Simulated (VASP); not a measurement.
# SrVO3 (Pm-3m) in VASP: single point with r2SCAN+U

Aim: the single point of SrVO3 with r2SCAN+U.

Program: VASP 6.6.1. These are calculated values, not measurements. Logs are shortened: lines on timing, memory, paths and dates and some standing lists are left out, and cuts for length are marked.

## (1) The structure

Symmetry: Pm-3m, No. 221, cubic system. Conventional cell: a = 3.840 Å, b = 3.840 Å, c = 3.840 Å, α = 90.00°, β = 90.00°, γ = 90.00°. Sr (site symmetry m-3m) has 12 O at 2.72 Å as nearest neighbours. V (site symmetry m-3m) is surrounded by 6 O at 1.92 Å. Around O (site symmetry 4/mmm) lie 2 V at 1.92 Å.

## (2) Single point, r2SCAN+U

POSCAR

```
SrVO3
1.0
    3.8398620000      0.0000000000      0.0000000000
    0.0000000000      3.8398620000      0.0000000000
    0.0000000000      0.0000000000      3.8398620000
Sr V O
1 1 3
Direct
    0.5000000000      0.5000000000      0.5000000000
    0.0000000000      0.0000000000      0.0000000000
    0.5000000000      0.0000000000      0.0000000000
    0.0000000000      0.5000000000      0.0000000000
    0.0000000000      0.0000000000      0.5000000000
```

INCAR.step1

```
ALGO     = Normal         # electronic algorithm
EDIFF    = 1E-4           # SCF threshold, eV
ENCUT    = 520            # plane-wave cutoff, eV
GGA      = PE             # functional
ISMEAR   = -5             # smearing method
LASPH    = True           # aspherical terms in the spheres
LCHARG   = False          # write CHGCAR
LDAU     = True           # DFT+U
LDAUJ    = 0 0.91 0     
LDAUL    = -1 2 -1        # shell
LDAUTYPE = 1            
LDAUU    = 0 2.47 0       # U, eV
LMAXMIX  = 4              # l up to which the mixer works
LREAL    = False          # projectors in reciprocal space
LWAVE    = True           # write WAVECAR
NBANDS   = 28             # bands
NELM     = 150            # most SCF steps
PREC     = Accurate       # precision mode
SIGMA    = 0.1            # smearing width, eV
```

INCAR.step2

```
ALGO     = Normal         # electronic algorithm
EDIFF    = 1E-6           # SCF threshold, eV
ENCUT    = 520            # plane-wave cutoff, eV
ISIF     = 2              # what is computed and relaxed
ISMEAR   = -1             # smearing method
ISTART   = 1            
LASPH    = True           # aspherical terms in the spheres
LCHARG   = False          # write CHGCAR
LDAU     = True           # DFT+U
LDAUJ    = 0 0.91 0     
LDAUL    = -1 2 -1        # shell
LDAUPRINT= 1            
LDAUTYPE = 1            
LDAUU    = 0 2.47 0       # U, eV
LMAXMIX  = 4              # l up to which the mixer works
LMIXTAU  = True         
LORBIT   = 11             # projections on sites
LREAL    = False          # projectors in reciprocal space
LWAVE    = False          # write WAVECAR
METAGGA  = R2SCAN         # meta-GGA
NBANDS   = 28             # bands
NELM     = 150            # most SCF steps
PREC     = Accurate       # precision mode
SIGMA    = 0.1            # smearing width, eV
```

KPOINTS

```
k-points
0
Gamma
  9 9 9
```

Potentials or basis: VASP PAW PBE potentials, release 64 (Sr_sv, V_sv, O).

Run with:

```console
cat potpaw_PBE.64/Sr_sv/POTCAR potpaw_PBE.64/V_sv/POTCAR potpaw_PBE.64/O/POTCAR > POTCAR
cp INCAR.step1 INCAR
mpirun -np 1 vasp_std > vasp.out
cp INCAR.step2 INCAR
mpirun -np 1 vasp_std > vasp.out
```

OUTCAR:

```text
EDIFF = 1E-6
   ENCUT = 520
   ISIF = 2
   ISMEAR = -1
   ISTART = 1
   LASPH = True
   LORBIT = 11
   LREAL = False
   METAGGA = R2SCAN
   NELM = 150
   PREC = Accurate

 ion  position               nearest neighbor table
   1  0.500  0.500  0.500-   3 2.72   4 2.72   5 2.72   3 2.72   4 2.72   3 2.72   5 2.72   3 2.72
                             4 2.72   5 2.72   4 2.72   5 2.72   2 3.33   2 3.33   2 3.33   2 3.33
   2  0.000  0.000  0.000-   3 1.92   4 1.92   5 1.92   5 1.92   4 1.92   3 1.92   1 3.33   1 3.33
                             1 3.33   1 3.33   1 3.33   1 3.33   1 3.33   1 3.33
   3  0.500  0.000  0.000-   2 1.92   2 1.92   1 2.72   1 2.72   1 2.72   1 2.72
   4  0.000  0.500  0.000-   2 1.92   2 1.92   1 2.72   1 2.72   1 2.72   1 2.72
   5  0.000  0.000  0.500-   2 1.92   2 1.92   1 2.72   1 2.72   1 2.72   1 2.72

  LATTYP: Found a simple cubic cell.
 ALAT       =     3.8398620000

  Lattice vectors:

 A1 = (   3.8398620000,   0.0000000000,   0.0000000000)
 A2 = (   0.0000000000,   3.8398620000,   0.0000000000)
 A3 = (   0.0000000000,   0.0000000000,   3.8398620000)

Analysis of symmetry for initial positions (statically):
=====================================================================
 Subroutine PRICEL returns:
 Original cell was already a primitive cell.

 Routine SETGRP: Setting up the symmetry group for a
 simple cubic supercell.

 Subroutine GETGRP returns: Found 48 space group operations
 (whereof 48 operations were pure point group operations)
 out of a pool of 48 trial point group operations.

The static configuration has the point symmetry O_h .

Analysis of symmetry for dynamics (positions and initial velocities):
=====================================================================
 Subroutine PRICEL returns:
 Original cell was already a primitive cell.

 Routine SETGRP: Setting up the symmetry group for a
 simple cubic supercell.

 Subroutine GETGRP returns: Found 48 space group operations
 (whereof 48 operations were pure point group operations)
 out of a pool of 48 trial point group operations.

[... 172 lines left out ...]
  o =  0.2806  v =  0.0000 -0.3878 -0.0000  0.9217 -0.0000  0.0000  0.0000  0.0000  0.0000  0.0000      0.0000  0.0000  0.0000  0.0000  0.0000  0.0000  0.0000  0.0000  0.0000  0.0000
  o =  0.2806  v =  0.0000  0.0000  0.0000  0.0000  0.0000  0.0000 -0.3878 -0.0000  0.9217 -0.0000      0.0000  0.0000  0.0000  0.0000  0.0000  0.0000  0.0000  0.0000  0.0000  0.0000
  o =  0.2806  v =  1.0000  0.0000  0.0000  0.0000  0.0000  0.0000  0.0000  0.0000  0.0000  0.0000      0.0000  0.0000  0.0000  0.0000  0.0000  0.0000  0.0000  0.0000  0.0000  0.0000
  o =  0.2806  v =  0.0000  0.0000  0.0000  0.0000  0.0000  1.0000  0.0000  0.0000  0.0000  0.0000      0.0000  0.0000  0.0000  0.0000  0.0000  0.0000  0.0000  0.0000  0.0000  0.0000
  o =  0.3019  v =  0.0000  0.0000  0.0000  0.0000  0.0000  0.0000 -0.0000  1.0000  0.0000  0.0082      0.0000  0.0000  0.0000  0.0000  0.0000  0.0000  0.0000  0.0000  0.0000  0.0000
  o =  0.3019  v =  0.0000 -0.0000  1.0000  0.0000  0.0082  0.0000  0.0000  0.0000  0.0000  0.0000      0.0000  0.0000  0.0000  0.0000  0.0000  0.0000  0.0000  0.0000  0.0000  0.0000
  o =  0.3019  v =  0.0000  0.0000  0.0000  0.0000  0.0000  0.0000  0.0000  0.0082 -0.0000 -1.0000      0.0000  0.0000  0.0000  0.0000  0.0000  0.0000  0.0000  0.0000  0.0000  0.0000
  o =  0.3019  v =  0.0000  0.0000  0.0082 -0.0000 -1.0000  0.0000  0.0000  0.0000  0.0000  0.0000      0.0000  0.0000  0.0000  0.0000  0.0000  0.0000  0.0000  0.0000  0.0000  0.0000

 number of electron      41.0000017 magnetization

 Free energy of the ion-electron system (eV)
  ---------------------------------------------------
  ext. energy  EPLUGINS =         0.00000000
  ---------------------------------------------------
  free energy    TOTEN  =       -60.76855059 eV

  energy without entropy =      -60.70414187  energy(sigma->0) =      -60.73634623

 E-fermi :   6.3840     XC(G=0): -12.2797

 val. band max:        6.3815880126   @ k =   0.3333   0.2222   0.0000
 cond. band min:       6.3951636039   @ k =   0.4444   0.2222   0.0000
 fundamental gap:      0.0135755913
 Fermi energy:         6.3840342900

 k-point     1 :       0.0000    0.0000    0.0000
  band No.  band energies     occupation
      1     -62.6079      2.00000
      2     -35.2949      2.00000
      3     -35.2949      2.00000
      4     -35.2949      2.00000
      5     -29.6180      2.00000
      6     -14.7727      2.00000
[... 733 lines left out ...]
     27      13.2189      0.00000
     28      13.6509      0.00000

 [... further k-points ...]

------------------------ aborting loop because EDIFF is reached ----------------------------------------

  FORCE on cell =-STRESS in cart. coord.  units (eV):
  Direction    XX          YY          ZZ          XY          YZ          ZX
  --------------------------------------------------------------------------------------
  -------------------------------------------------------------------------------------
  Total        0.1904580      0.1904580      0.1904580     -0.0000000     -0.0000000      0.0000000
  in kB        5.3896786      5.3896786      5.3896786     -0.0000000     -0.0000000      0.0000000
  external PRESSURE =       5.3896786 kB  Pullay stress =       0.0000000 kB

 VOLUME and BASIS-vectors are now :
 -----------------------------------------------------------------------------
  energy-cutoff  :      520.00
  volume of cell :       56.62
      direct lattice vectors                 reciprocal lattice vectors
     3.839862000  0.000000000  0.000000000     0.260426026  0.000000000  0.000000000
     0.000000000  3.839862000  0.000000000     0.000000000  0.260426026  0.000000000
     0.000000000  0.000000000  3.839862000     0.000000000  0.000000000  0.260426026

 POSITION                                       TOTAL-FORCE (eV/Angst)
 -----------------------------------------------------------------------------------
      1.91993      1.91993      1.91993         0.000000      0.000000      0.000000
      0.00000      0.00000      0.00000         0.000000      0.000000      0.000000
      1.91993      0.00000      0.00000         0.000000      0.000000      0.000000
      0.00000      1.91993      0.00000         0.000000      0.000000      0.000000
      0.00000      0.00000      1.91993         0.000000      0.000000      0.000000
 -----------------------------------------------------------------------------------
    total drift:                                0.000000     -0.000000      0.000000

  FREE ENERGIE OF THE ION-ELECTRON SYSTEM (eV)
  ---------------------------------------------------
  free  energy   TOTEN  =       -60.7685505879 eV

  energy  without entropy=      -60.7041418680  energy(sigma->0) =      -60.73634623

 total charge

# of ion       s       p       d       tot
------------------------------------------
    1        1.999   5.892   0.203   8.094
    2        2.280   6.348   2.854  11.482
    3        1.569   3.518   0.000   5.087
    4        1.569   3.518   0.000   5.087
    5        1.569   3.518   0.000   5.087
--------------------------------------------------
tot          8.985  22.794   3.057  34.836
```

OUTCAR.step1:

```text
EDIFF = 1E-4
   ENCUT = 520
   GGA = PE
   ISMEAR = -5
   LASPH = True
   LREAL = False
[... 985 lines left out ...]
      1.91993      0.00000      0.00000         0.000000      0.000000      0.000000
      0.00000      1.91993      0.00000         0.000000      0.000000      0.000000
      0.00000      0.00000      1.91993         0.000000      0.000000      0.000000
 -----------------------------------------------------------------------------------
    total drift:                                0.000000     -0.000000      0.000000

  FREE ENERGIE OF THE ION-ELECTRON SYSTEM (eV)
  ---------------------------------------------------
  free  energy   TOTEN  =       -37.6338647978 eV

  energy  without entropy=      -37.6338647978  energy(sigma->0) =      -37.63386480
```

OSZICAR.step1:

```text
N       E                     dE             d eps       ncg     rms          rms(c)
DAV:   1     0.402546959255E+03    0.40255E+03   -0.21892E+04  1960   0.151E+03
DAV:   2    -0.204262131374E+02   -0.42297E+03   -0.40943E+03  2280   0.430E+02
DAV:   3    -0.475066597394E+02   -0.27080E+02   -0.26896E+02  2368   0.112E+02
DAV:   4    -0.484608616073E+02   -0.95420E+00   -0.95170E+00  3232   0.149E+01
DAV:   5    -0.484745637799E+02   -0.13702E-01   -0.13687E-01  2452   0.139E+00    0.387E+01
DAV:   6    -0.390451745496E+02    0.94294E+01   -0.72137E+01  2336   0.647E+01    0.174E+01
DAV:   7    -0.382543788173E+02    0.79080E+00   -0.21795E+01  2192   0.432E+01    0.173E+01
DAV:   8    -0.376539745705E+02    0.60040E+00   -0.18763E+00  2332   0.123E+01    0.614E+00
DAV:   9    -0.376710532203E+02   -0.17079E-01   -0.42305E-01  2616   0.536E+00    0.215E+00
DAV:  10    -0.376347076075E+02    0.36346E-01   -0.19975E-01  2112   0.448E+00    0.553E-01
DAV:  11    -0.376377330405E+02   -0.30254E-02   -0.29731E-02  2332   0.155E+00    0.723E-01
DAV:  12    -0.376337962667E+02    0.39368E-02   -0.12408E-02  2300   0.108E+00    0.405E-02
DAV:  13    -0.376338647978E+02   -0.68531E-04   -0.78556E-04  2100   0.161E-01
   1 F= -.37633865E+02 E0= -.37633865E+02  d E =0.000000E+00
```

It took 2.5 min on 1 thread of Intel Xeon Platinum 8488C (Sapphire Rapids), shared host; peak memory 0.2 GiB.

Results:

* Free energy: -60.7686 eV
* Pressure: 0.5 GPa
* Band gap on the k mesh: none (metal or under the smearing width)
* Valence electrons inside the program's atomic spheres: Sr 8.09; V 11.48; O 5.09

Levels at points of the mesh, in eV from the Fermi level:
```
           k point  band 18  band 19  band 20  band 21  band 22  band 23
(0.00, 0.00, 0.00)    -2.81    -2.81    -2.81    -0.93    -0.93    -0.93
```

Eigenvalues of the final occupation matrices:
```
    site  spin  trace               eigenvalues
site 2 d     1   1.45  0.28 0.28 0.28 0.30 0.30
site 2 d     2   1.45  0.28 0.28 0.28 0.30 0.30
```

Caveat: the PAW data sets were made with another functional, which shifts forces and pressure a little; an odd number of electrons without spin polarisation forces a metal; a magnetic or distorted state may lie lower; the run has no spin polarisation; U without spin polarisation on a metal has little footing.
